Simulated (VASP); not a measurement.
Ge, 4 atoms in the cell. The cell holds a slab with vacuum, 4 atoms: a = 3.471 Å, b = 3.471 Å, c = 34.104 Å, α = 90.00°, β = 90.00°, γ = 120.00°.  The cell isn't the ideal one: C replaced by Ge, lengths x 1.347, strained and moved within the space group.

```yaml
Program: VASP 6.6.1
Task: single point
Functional: PBEsol
Potentials_or_basis: VASP PAW PBE potentials, release 64 (Ge_d)
Cutoff: 520 eV
k_mesh: 6 × 6 × 1
Occupations: gaussian, width 0.1 eV
Spin: no spin polarisation
Dipole_correction: no
Further_INCAR_settings: ALGO = Normal; EDIFF = 1e-06; NBANDS = 36
```

Potentials or basis: VASP PAW PBE potentials, release 64 (Ge_d).

The run is started by

```bash
$ cat potpaw_PBE.64/Ge_d/POTCAR > POTCAR
$ mpirun -np 1 vasp_std > vasp.out
```

Hardware: 1 thread of Intel(R) Xeon(R) Platinum 8175M CPU @ 2.50GHz (Skylake/Cascade Lake), on a shared host.

**Question.** Estimate the wall time of this run.

**Answer.** Wall time 5.6 min on 1 thread of Intel(R) Xeon(R) Platinum 8175M CPU @ 2.50GHz (Skylake/Cascade Lake) (shared host), peak memory 0.47 GiB. Counts: scf iterations 23, k points 7.
